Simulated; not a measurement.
# Co3Mo (Pm-3m): a series of runs

Runs on Co3Mo. Level: PBEsol. Tasks: phonons, elastic constants.

Everything below comes from runs of the program. Logs are shortened: lines on timing, memory, paths and dates and some standing lists are left out, and cuts for length are marked.

**1. The crystal as given**

Symmetry: Pm-3m, No. 221, cubic system. Conventional cell: a = 3.563 Å, b = 3.563 Å, c = 3.563 Å, α = 90.00°, β = 90.00°, γ = 90.00°. Around Mo (site symmetry m-3m) lie 12 Co at 2.52 Å. Around Co (site symmetry 4/mmm) lie 4 Mo at 2.52 Å and 8 Co at 2.52 Å.

The cell comes from a database or a generator and needn't be the stable form of this composition.

**2. Phonons, PBEsol, collinear spin, ferromagnetic start**

input.yaml reads:

```yaml
crystal:
  lattice:
    - [3.5626663367, 0.0, 0.0]
    - [0.0, 3.5626663367, 0.0]
    - [0.0, 0.0, 3.5626663367]
  atoms:
    - { symbol: Mo, position: [0.0, 0.0, 0.0], spin: 1.0 }
    - { symbol: Co, position: [0.0, 0.5, 0.5], spin: 2.0 }
    - { symbol: Co, position: [0.5, 0.0, 0.5], spin: 2.0 }
    - { symbol: Co, position: [0.5, 0.5, 0.0], spin: 2.0 }
hamiltonian:
  xc: pbesol
  pseudopotentials: { kind: paw }
magnetization:
  spin_polarized: true
kpoints:
  mp_grid: { grid: [6, 6, 6] }
scf:
  occupations: { method: fermi_dirac, width: 0.05 }
phonons:
  method: dfpt
```

Potentials or basis: built-in PAW.

Command:

```sh
$ dft run input.yaml --threads 2 --pin off --max-ram 5632MiB --backend cpu --events-out ev --progress --plain --runs-dir out
```

Log:

```text
Warning: RAYON_NUM_THREADS=2 ignored (pool sized by the plan → 2); use --threads N
zone centre: on kpoints.mp_grid the ground state, and the responses unless they are solved on pairs of k-points, stand on 64 of the mesh's 216 k-points, reduced under 8 symmetry operations, with k and −k counted as one. Each operation leaves every solved displacement unchanged or reverses it
Engine: dft, x86_64-unknown-linux-gnu
Pseudopotentials: kind: paw
Pseudopotential: Mo, paw, valence charge 14, recommended cutoff 420 eV (normal), Mo.paw
Pseudopotential: Co, paw, valence charge 17, recommended cutoff 420 eV (normal), Co.paw
Functional definition: PBEsol
  exchange = pbesol_x
  correlation = pbesol_c
Crystal: 4 atoms, lattice volume = 45.219 Å³
Basis set: ecut = 420 eV, 895 PW (Γ), exchange–correlation on 48×48×48 points (8 copies of the dense FFT grid, shifted against one another)
Bands: 44, of which v1, the nominal top of the filled ones, is band 33 counted from 1 (32 counted from 0)
Symmetry: 48 space group operations
Space group: Pm-3m (ITA 221), of the structure as read, at distance tolerance 3.6e-5 Å
Magnetic group: BNS 221.92 (UNI 1594), of the structure as read, at distance tolerance 3.6e-5 Å
k-points: 20 of 216
Non-local potential: Mo, projectors of the file, l = 0: 3, l = 1: 2, l = 2: 2, l = 3: 1
Non-local potential: Co, projectors of the file, l = 0: 3, l = 1: 2, l = 2: 3, l = 3: 1
PAW form: soft (Blöchl's): semilocal exchange-correlation on the pseudo side does not see the compensation charge
PAW frozen core: Mo, regenerated for the run's functional, and the local potential with it (the file was generated under x = pbe(κ = 0.804, μ = 0.2195149727645171), c = pbe(β = 0.06672455060314922))
PAW frozen core: Co, regenerated for the run's functional, and the local potential with it (the file was generated under x = pbe(κ = 0.804, μ = 0.2195149727645171), c = pbe(β = 0.06672455060314922))
PAW one-centre angular grid: Mo, 590 points (default); XC on 64 Gauss nodes
PAW one-centre angular grid: Co, 590 points (default); XC on 64 Gauss nodes
Initial density: superposition of atomic densities (chi_scale 0.1, normalization cell)
Starting moments: Σ|m| = 7 μB on 4 of 4 sites
Initial wavefunctions: pseudopotential atomic-orbital guess
Functional: x = pbesol(κ = 0.804, μ = 0.12345679012345678), c = pbesol(β = 0.046)
SCF 1 converged in 13 iterations: F = -20176.652017 eV  dr2 = 1.09e-8
Starting moments: Σ|m| = 14 μB on 4 of 4 sites
SCF 2 converged in 22 iterations: F = -20176.652017 eV  dr2 = 3.21e-8
[... 17 lines left out ...]
SCF iter   8: F=-20176.652017 eV  HF=-20176.652017 eV  |F-HF|=3.64e-12  |Δ(HF+E_count)|=    0.00e0  Δρ=6.07e-8 (↑5.49e-8 ↓6.07e-8)  dr2=2.99e-12  dr2_m=5.07e-15  M=0.340 μB ∫|m|=0.532 μB  ethr=1.00e-12  ⟨swp⟩=3.0  Hψ=17881  notcnv=0
SCF 3 converged in 8 iterations: F = -20176.652017 eV  dr2 = 2.99e-12
DFPT response loops at Γ: preconditioner auto → Kerker (q_TF=auto, 2.898 Å⁻¹) (partly filled bands, converged f_vac=0.000); β = 1.00, the filter's whole step (`scf.mixing.beta` (0.30) is not read by the response loops under this deck's `scf.mixing.preconditioner`; to damp them name `kerker` or `kerker_dos`, under which they read `scf.mixing.beta`, and type it under 1.00, their step now; both keys bind the ground state too); Broyden in place of MSR1
SCF converged after 8 iterations
Magnetization: 0.3402 μB (32.6701 up, 32.3299 down)
Absolute magnetization: 0.5321 μB (∫|ρ↑−ρ↓|, with the PAW one-centre terms)
Spin contamination: 0.0106 ħ² per cell (⟨S²⟩ above its minimum at these occupations)
Per-site moments (μB) at R_I (Å): [(-0.05293353381856386, 1.0391640293865623), (0.1441406773851987, 1.0391640293865623), (0.1441406773851986, 1.0391640293865623), (0.1441406773851989, 1.0391640293865623)]
Free energy (F): -20176.652017 eV
Harris-Foulkes:  -20176.652017 eV  (|F-HF|=3.64e-12)
Internal energy: -20176.621333 eV  (E = F + TS)
E sigma→0 (E₀):  -20176.636675 eV
Entropy (-TS):   -0.030684 eV (-7.671 meV/atom)
Fermi energy:    20.816243 eV
--- Per-component energies (eV) ---
  E_band       = -685.656772
  E_kinetic    = 1812.658274
  E_local      = -9307.509399  (includes V_loc(G=0)·N_el)
  E_nonlocal   = 1507.148233
  E_hartree    = 3877.397837
  E_xc         = -659.238227
  E_vxc        = -846.803837  (∫ρ·V_xc dr)
  E_paw        = -7590.319049  (= ΣΔE_a)
  E_vpaw       = -1605.945739  (= ΣTr[D̂ρ^β])
  E_aug_tail   = 0.000205  (compensation charges beyond the density's cutoff)
  E_ewald      = -9817.533765
  E_core_change = 0.774557  (= ΣΔE_core)
  E_smearing   = -0.030684  (= −TS)
  E_closure    = 0.000000  (closes the sum)
  Σ components = -20176.652017   (vs F -20176.652017, Δ=0.00e0)
--- Band table (eV; the first three rows and the last of 128) ---
  k-point 0 ↑: bands = ["-74.0358", "-73.9877", "-73.9877", "-40.4948", "-37.5357", "-37.5357", "-37.5357", "-37.4475", "-37.4475", "-37.4475", "-37.3007", "-37.3007", "-37.3007", "-14.5874", "-14.5874", "-14.5874", "11.9884", "14.9479", "14.9479", "16.2053", "16.2053", "16.2053", "16.4583", "18.8134", "18.8134", "18.8134", "20.2551", "20.2551", "20.7732", "21.0726", "21.0726", "21.0726", "22.4184", "22.4184", "23.5120", "23.5120", "23.5120", "23.7025", "23.7025", "23.7025"]
  k-point 1 ↑: bands = ["-74.0329", "-73.9906", "-73.9877", "-40.4969", "-37.5285", "-37.5285", "-37.5220", "-37.4498", "-37.4498", "-37.4482", "-37.3116", "-37.3055", "-37.3055", "-14.6117", "-14.5887", "-14.5887", "12.3848", "15.1754", "15.2011", "16.3545", "16.3968", "16.3968", "16.5969", "18.6264", "18.9458", "18.9458", "20.0921", "20.2951", "20.4326", "20.4326", "20.6142", "21.0730", "21.6754", "22.2073", "22.2102", "22.2102", "23.1121", "23.4791", "25.5347", "25.5347"]
  k-point 2 ↑: bands = ["-74.0255", "-73.9978", "-73.9876", "-40.5010", "-37.5107", "-37.5107", "-37.4891", "-37.4570", "-37.4570", "-37.4495", "-37.3389", "-37.3157", "-37.3157", "-14.6601", "-14.5913", "-14.5913", "13.4659", "15.5601", "15.7217", "16.7658", "16.9569", "16.9569", "16.9592", "18.1377", "19.1412", "19.1412", "19.3510", "19.3510", "19.6443", "20.1102", "20.1495", "20.4243", "21.0739", "21.1837", "21.1837", "21.8158", "22.2684", "23.4180", "27.7574", "27.7574"]
  k-point 63 ↓: bands = ["-73.8275", "-73.8275", "-73.8275", "-40.5227", "-37.3920", "-37.3920", "-37.3920", "-37.3394", "-37.2150", "-37.2150", "-37.2150", "-37.0847", "-37.0847", "-14.6880", "-14.6880", "-14.6880", "15.1869", "15.1869", "15.1869", "16.5930", "18.7814", "18.7814", "18.8052", "18.8052", "18.8052", "18.9663", "18.9663", "18.9663", "20.2183", "21.0277", "21.0277", "21.0277", "21.2844", "21.2844", "21.2844", "22.2819", "22.2819", "22.2819", "22.9022", "22.9022"]
--- Phonons (Γ-DFPT): 3 representative perturbations + reference, on 64 of 216 k-points (Σ response iterations 9) ---
  k mesh reduced under 8 symmetry operations, with k and −k counted as one. Each operation leaves every solved displacement unchanged or reverses it
  ASR residual: 1.096e-3 → 0.000e0 eV/Å²; symmetrization residual: 7.458e-6 eV/Å²
  ASR residual per site (eV/Å²): 1.04e-3 1.10e-3 1.10e-3 1.10e-3
  Γ frequencies (cm⁻¹): 0.00 0.00 0.00 166.42 166.42 166.42 198.17 198.17 198.17 241.80 241.80 241.80
  non-analytic LO–TO correction: not included (Born effective charges unavailable; polar crystals: no LO–TO splitting at Γ)
```

It took 55 s on 2 threads of Intel Xeon Platinum 8259CL at 2.50GHz (Skylake/Cascade Lake), shared host; peak memory 1 GiB.

What came out:

```yaml
Free_energy: -20176.6520 eV
Band_gap_on_the_k_mesh: none (metal or under the smearing width)
Net_moment: 0.34 μB per cell
Absolute_moment: 0.53 μB per cell
Site_moments: Mo -0.05; Co +0.14 μB
Highest_phonon_frequency_at_Γ: 242 cm⁻¹
```

Levels at points of the mesh, in eV from the Fermi level:
Spin up:
| k point | band 30 | band 31 | band 32 | band 33 | band 34 | band 35 | band 36 | band 37 |
| --- | --- | --- | --- | --- | --- | --- | --- | --- |
| (0.00, 0.00, 0.00) | 0.26 | 0.26 | 0.26 | 1.60 | 1.60 | 2.70 | 2.70 | 2.70 |
| (0.00, 0.00, -0.50) | -1.11 | -1.05 | -0.34 | -0.22 | -0.22 | 0.26 | 0.82 | 0.96 |
| (0.00, -0.50, 0.00) | -1.11 | -1.05 | -0.34 | -0.22 | -0.22 | 0.26 | 0.82 | 0.96 |
| (0.00, -0.50, -0.50) | -1.24 | -1.24 | -1.01 | -0.81 | 0.34 | 0.34 | 0.49 | 1.77 |
| (-0.50, 0.00, 0.00) | -1.11 | -1.05 | -0.34 | -0.22 | -0.22 | 0.26 | 0.82 | 0.96 |
| (-0.50, 0.00, -0.50) | -1.24 | -1.24 | -1.01 | -0.81 | 0.34 | 0.34 | 0.49 | 1.77 |
| (-0.50, -0.50, 0.00) | -1.24 | -1.24 | -1.01 | -0.81 | 0.34 | 0.34 | 0.49 | 1.77 |
| (-0.50, -0.50, -0.50) | 0.02 | 0.02 | 0.02 | 0.48 | 0.48 | 0.48 | 1.36 | 1.36 |
Spin down:
```tsv
k point	band 30	band 31	band 32	band 33	band 34	band 35	band 36	band 37
(0.00, 0.00, 0.00)	0.47	0.47	0.47	1.67	1.67	2.72	2.72	2.72
(0.00, 0.00, -0.50)	-0.97	-0.92	-0.22	-0.14	-0.14	0.47	0.91	0.93
(0.00, -0.50, 0.00)	-0.97	-0.92	-0.22	-0.14	-0.14	0.47	0.91	0.93
(0.00, -0.50, -0.50)	-1.14	-1.14	-0.90	-0.61	0.42	0.42	0.44	1.91
(-0.50, 0.00, 0.00)	-0.97	-0.92	-0.22	-0.14	-0.14	0.47	0.91	0.93
(-0.50, 0.00, -0.50)	-1.14	-1.14	-0.90	-0.61	0.42	0.42	0.44	1.91
(-0.50, -0.50, 0.00)	-1.14	-1.14	-0.90	-0.61	0.42	0.42	0.44	1.91
(-0.50, -0.50, -0.50)	0.21	0.21	0.21	0.47	0.47	0.47	1.47	1.47
```

Phonon frequencies in cm⁻¹ (negative: imaginary):
| q point | frequencies |
| --- | --- |
| (0.000, 0.000, 0.000) | 0 0 0 166 166 166 198 198 198 242 242 242 |

Caveat: the PAW data sets come from PBE, with cores solved anew for the run's functional, which leaves a small shift of forces and pressure.

**3. Elastic constants, PBEsol, collinear spin, ferromagnetic start**

Edit input.yaml of step 2 so:

```diff
@@ -19,3 +19,7 @@
   occupations: { method: fermi_dirac, width: 0.05 }
-phonons:
-  method: dfpt
+output:
+  forces: true
+  stress: true
+elastic:
+  mode: clamped_ion
+  stencil: two_point
```

Potentials or basis: built-in PAW.

Command:

```sh
$ dft run input.yaml --threads 2 --pin off --max-ram 5632MiB --backend cpu --events-out ev --progress --plain --runs-dir out
```

Wall time 35 s (2 threads of Intel Xeon Platinum 8259CL at 2.50GHz (Skylake/Cascade Lake), shared host); peak memory 0.54 GiB.

It converged, with:

```
Free energy                                 : -20176.6520 eV
Pressure                                    : -5.0 GPa
Band gap on the k mesh                      : none (metal or under the smearing width)
Net moment                                  : 0.34 μB per cell
Absolute moment                             : 0.53 μB per cell
Site moments                                : Mo -0.05; Co +0.14 μB
Clamped-ion elastic constants C11, C12, C44 : 418, 191, 186 GPa
Voigt bulk modulus                          : 266 GPa
```

Levels at points of the mesh, in eV from the Fermi level:
Spin up:
```
              k point  band 29  band 30  band 31  band 32  band 33  band 34  band 35  band 36  band 37  band 38
   (0.00, 0.00, 0.00)    -0.04     0.26     0.26     0.26     1.60     1.60     2.70     2.70     2.70     2.89
  (0.00, 0.00, -0.50)    -1.11    -1.11    -1.05    -0.34    -0.22    -0.22     0.26     0.82     0.96     2.57
 (0.00, -0.50, -0.50)    -1.43    -1.24    -1.24    -1.01    -0.81     0.34     0.34     0.49     1.77     1.77
(-0.50, -0.50, -0.50)    -0.60     0.02     0.02     0.02     0.48     0.48     0.48     1.36     1.36     1.36
```
Spin down:
| k point | band 30 | band 31 | band 32 | band 33 | band 34 | band 35 |
| --- | --- | --- | --- | --- | --- | --- |
| (0.00, 0.00, 0.00) | 0.47 | 0.47 | 0.47 | 1.67 | 1.67 | 2.72 |
| (0.00, 0.00, -0.50) | -0.97 | -0.92 | -0.22 | -0.14 | -0.14 | 0.47 |
| (0.00, -0.50, -0.50) | -1.14 | -1.14 | -0.90 | -0.61 | 0.42 | 0.42 |
| (-0.50, -0.50, -0.50) | 0.21 | 0.21 | 0.21 | 0.47 | 0.47 | 0.47 |

Elastic tensor in Voigt notation (GPa, ions clamped, in the Cartesian axes of the cell as first typed):
```
418 191 191   0   0   0
191 418 191   0   0   0
191 191 418   0   0   0
  0   0   0 186   0   0
  0   0   0   0 186   0
  0   0   0   0   0 186
```

Caveat: the cell is more than 3 GPa from zero pressure, which shifts response properties; elastic constants of metals need much finer meshes, so these are rough; the PAW data sets come from PBE, with cores solved anew for the run's functional, which leaves a small shift of forces and pressure.
